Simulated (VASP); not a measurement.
TmPd under changes of volume

One of the cells (20.707 Å³/atom); the others are scaled copies at fixed shape and fractional positions:

```
Tm Pd
1.0
     3.45976    0.00000    0.00000
     0.00000    3.45976    0.00000
     0.00000    0.00000    3.45976
Tm Pd
1 1
Direct
  0.50000 0.50000 0.50000
  0.00000 0.00000 0.00000
```

```yaml
Program: VASP 6.6.1
Functional: PBE
Potentials_or_basis: VASP PAW PBE potentials, release 64 (Tm, Pd)
Cutoff: 520 eV
k_mesh: 8 × 8 × 8
Occupations: fermi-dirac, width 0.05 eV
Spin: collinear spin, ferromagnetic start
Starting_moments: "[2.0, 0.0] μB"
```

```csv
volume (Å³/atom),energy over the lowest point (meV/atom),pressure (GPa)
19.083,83.54,12.1
19.489,56.18,9.5
19.895,?,?
20.707,8.55,3.2
21.113,2.28,1.6
21.519,0.00,0.1
```

What does the run at 19.895 Å³/atom give?

Energy over the lowest point 34.98 meV/atom; pressure 7.2 GPa.

Worked out: A Birch-Murnaghan fit of order 3 (a polynomial in V^(-2/3)) to the other rows has its minimum at 21.57 Å³/atom, just outside them, with B0 = V·E''(V) = 74 GPa and B' = 4.6. It gives 34.97 meV/atom at 19.895 Å³/atom, against the run's 34.98, and -dE/dV = 7.2 GPa, against 7.2.

Energies are extrapolated to zero smearing.

Caveats: the magnetic or orbital state may not be the lowest; without U or exact exchange the f levels are misplaced, which can close gaps and shift moments and volumes.

Run times: 6 timed runs behind this (PBE equation of state; inputs of 2 atoms) needed 69 to 71 s of wall time each (median 70 s), on one MPI rank of Intel Xeon 6975P-C (Granite Rapids). Launch command: `mpirun -np 1 vasp_std > vasp.out`. The hosts were shared with other jobs, which can slow a run.
